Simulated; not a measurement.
LuSb:

```
CELL_PARAMETERS angstrom
0.00000 3.03933 3.03933
3.03933 0.00000 3.03933
3.03933 3.03933 0.00000
ATOMIC_POSITIONS crystal
Lu 0.00000 0.00000 0.00000
Sb 0.50000 0.50000 0.50000
```

The cell is a database's computed one.

Program: an electronic-structure code. Alike in all runs: potentials or basis all-electron LAPW, scalar-relativistic; no spin polarisation; cell as given; k mesh 8 × 8 × 8; basis error allowed 0.001 eV/atom.

Task: Order these runs on this cell by their pressure, lowest first.
A. level PBEsol; cutoff (eV) 221; smearing gaussian 0.1 eV
B. level RPBE; cutoff (eV) 220; smearing fermi-dirac 0.05 eV
C. level r2SCAN; cutoff (eV) 221; smearing fermi-dirac 0.05 eV

Result: A (-2.5 GPa), C (-0.1 GPa), B (2.5 GPa).

Runs at the PBE level aren't shown here.

Time and hardware: 3 timed runs behind this took 8.7 to 17 s of wall time each, on one thread of Arm Neoverse V2 or Intel Xeon Platinum 8488C (Sapphire Rapids). Shared hosts; development build.
